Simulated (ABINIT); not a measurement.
NbW:

```xyz
2
Lattice="1.6174 -2.2736 0.0000 1.6174 2.2736 0.0000 0.0000 0.0000 4.5985" Properties=species:S:1:pos:R:3 pbc="T T T"
W     1.6174    0.0000    2.2992
Nb    0.0000    0.0000    0.0000
```

The cell comes from a database or a generator and needn't be the stable form of this composition.

```yaml
Program: ABINIT 10.8.3 (patched build)
Task: single point
Functional: PBE
Potentials_or_basis: JTH PAW PBE v2.0
Cutoff: 435 eV
k_mesh: 10 × 10 × 6
Occupations: fermi-dirac, width 0.05 eV
Spin: no spin polarisation
```

On this cell: pressure -0.1 GPa; largest force under 0.003 eV/Å; band gap on the k mesh none (metal or under the smearing width).

The same run follows on a disturbed copy (atoms moved at random, drawn with an rms of 0.05 Å):

```
W Nb
1.0
     1.61743   -2.27363    0.00000
     1.61743    2.27363    0.00000
     0.00000    0.00000    4.59849
W Nb
1 1
Direct
  0.49160 0.50511 0.50362
  0.99746 0.01451 0.00311
```

What does the disturbed cell give?

The energy (extrapolated to zero smearing) moves by +1.3 meV/atom; pressure -0.1 GPa; largest force 0.193 eV/Å; band gap on the k mesh none (metal or under the smearing width).

Forces on the atoms (eV/Å):
```
W    0.184  0.050 -0.026
Nb  -0.184 -0.050  0.026
```

Stress tensor (GPa, compression positive):
```
-0.40 -0.01  0.00
-0.01  0.13  0.00
 0.00  0.00 -0.01
```

Cost: of two timed runs behind this (PBE single point; inputs of 2 atoms), the shorter took 36 s of wall time and the longer 90 s, on one thread of Arm Neoverse V2. Launch command: `abinit run.abi > log 2>&1`. The hosts were shared, so the times are rough.
